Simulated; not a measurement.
## Calculated gradients around a point defect for ZnSe with nitrogen replacing Se

Defect: nitrogen replacing Se, cell charge -1, 54 atoms; a supercell of ZnSe (zinc blende type, F-43m) built from an entry of the Crystallography Open Database (COD), with the ions relaxed around the defect (PBE).

Space group F-43m (No. 216); a = 17.0028 Å.

```
site  Wyckoff  site symmetry       x       y       z
 Zn1      16e            .3m  0.4327  0.0673  0.4327
 Zn3      24g           2.mm  0.7500  0.0820  0.7500
 Zn5      48h            ..m  0.7480  0.9162  0.5838
Zn14       4d           -43m  0.7500  0.7500  0.7500
Zn18      16e            .3m  0.0830  0.5830  0.9170
   N       4a           -43m  0.5000  0.0000  0.5000
Se29      48h            ..m  0.6635  0.0020  0.6635
Se32      16e            .3m  0.8335  0.8335  0.6665
Se36      16e            .3m  0.1666  0.6666  0.8334
Se42      24f           2.mm  0.0000  0.6674  0.0000
```

One atom of each set is listed; the run and its k-mesh use a cell of 54 atoms with edges of 12.02, 12.02, 12.02 Å.

Method: Kohn–Sham DFT, PBE, plane waves and PAW (field gradients read without the response of the frozen cores, which leaves them typically 4 to 6 % off), scalar-relativistic, 420 eV cutoff, Γ-centred 3×3×3 k-points, Fermi–Dirac smearing 0.01 eV, cell charge -1.

Conventions: |V_zz| ≥ |V_yy| ≥ |V_xx|, η = (V_xx − V_yy)/V_zz, C_Q = eQV_zz/h.

Moments used: Q(14N) = 20.44 mb; Q(67Zn) = 122.0 mb. A dash for C_Q marks nuclei without such a moment.

(1) What gradients do the nuclei at and around the defect feel?

Answers

(1) The run is not spin-polarised.

```csv
site,atoms alike,distance (Å),to the next image (Å),V_zz (10²¹ V/m²),η,C_Q (MHz)
N,1,0.00,12.02,0.00,–,0
Zn1,4,1.98,10.47,-7.69,0.00,-22.7
Se29,12,3.93,8.09,3.64,0.96,–
Zn5,12,4.67,8.39,0.76,0.21,2.23
Se42,6,5.66,8.97,-0.56,0.20,–
Zn3,6,6.17,6.17,0.47,0.35,1.37
Se36,4,6.94,6.94,-0.52,0.00,–
Se32,4,6.94,6.94,-0.33,0.00,–
Zn14,1,7.36,7.36,0.00,–,0
Zn18,4,7.37,7.37,0.21,0.00,0.615
```

In the pure host every site is cubic and has no gradient, so all of these come from the defect and its images.

The impurity has 4 Zn at 1.98 Å.

The defect repeats with the cell of 54 atoms, so it feels its images. Zn3, Se36, Se32, Zn14 and Zn18 lie about as near to a second image as to the first, so V_zz and η there (zeros too) aren't those beside a lone defect. The relaxation keeps the site symmetry -43m of the start, so the impurity can't leave its site; a start off the site could end lower. A uniform background compensates the cell's charge. Where η is near 1 the sign of V_zz means little.

The relaxation (6 steps) took 5.6 min of wall time (21 min of CPU time) and 5.5 GiB at its peak, on 4 threads of Intel Xeon 6975P-C (Granite Rapids) (x86_64; 16 cores open to the job, memory cap 8.0 GiB, no GPU), a shared host with a load of 0.8 a core.
